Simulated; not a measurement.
NaOH (Cmcm) from a database structure, relaxed with r2SCAN. It is orthorhombic, Cmcm (No. 63); conventional cell a = 3.382 Å, b = 11.039 Å, c = 3.369 Å, 10.48 Å³ an atom. Na is surrounded by 5 O at 2.29–2.41 Å; H is surrounded by 1 O at 0.96 Å; O is surrounded by 1 H at 0.96 Å and 5 Na at 2.29–2.41 Å.

The axes x, y and z are those of this cell:
```
CELL_PARAMETERS angstrom
3.37584 0.00000 -0.20695
0.00000 3.36927 0.00000
-1.34851 0.00000 5.61273
ATOMIC_POSITIONS crystal
Na 0.84850 0.00000 0.63097
Na 0.17061 0.50000 0.27481
H 0.55428 0.00000 0.04239
H 0.46482 0.50000 0.86338
O 0.64158 0.00000 0.21661
O 0.37752 0.50000 0.68917
```

Unstrained: The PBE gap is direct at Γ: 3.097 eV. The r2SCAN gap is direct at Γ: 3.686 eV. HSE06 gives a direct gap of 4.812 eV at Γ. Meshes: PBE 8×8×6, r2SCAN 8×8×6, HSE06 4×4×4. Strains are changes of length per length. After each strain the atoms were relaxed again with r2SCAN in this cell and within any symmetry left, so distortions that break it or need a larger cell weren't tested; points keep the names that they have in the unstrained zone. Calculated for a static, non-magnetic cell.

Problem. For epitaxial -3.97 % in the xy plane, how far does the free direction move, and what happens to the gap?

Solution. The normal strain at zero normal stress is +2.54 %, 0.64 of the in-plane strain with the sign turned. PBE: the gap goes from 3.097 to 3.151 eV (+0.053 eV). r2SCAN: the gap goes from 3.686 to 3.723 eV (+0.037 eV). HSE06: the gap goes from 4.812 to 4.897 eV (+0.086 eV).

Problem. Estimate what isotropic +2.06 % on every length does to the gap.

Solution. PBE: the gap goes from 3.097 to 2.925 eV (-0.172 eV). r2SCAN: the gap goes from 3.686 to 3.500 eV (-0.185 eV). HSE06: the gap goes from 4.812 to 4.610 eV (-0.201 eV). The r2SCAN energy rises by 3.8 meV an atom.

Problem. Estimate what uniaxial +3.29 % along z, other directions held does to the gap.

Solution. PBE: the gap goes from 3.097 to 2.960 eV (-0.137 eV). r2SCAN: the gap goes from 3.686 to 3.527 eV (-0.159 eV). HSE06: the gap goes from 4.812 to 4.660 eV (-0.151 eV). The r2SCAN energy rises by 0.9 meV an atom.

The meshes of the hybrids are coarse, so their gaps aren't converged to the digits shown.

Wall time of the runs with 6 atoms in the input: PBE single point (4 runs), 2.5 s each; r2SCAN single point (4 runs), 6.8 to 8.8 s each; HSE06 single point (4 runs), 26 to 28 s each. They ran on 4 threads of Arm Neoverse V1. Launch command: `dft run input.yaml --threads 4 --pin off --max-ram 4608MiB --backend cpu --events-out ev --progress --plain --runs-dir out`. This isn't a like-for-like benchmark. The hosts were shared, so the times are rough. The program was a development build.
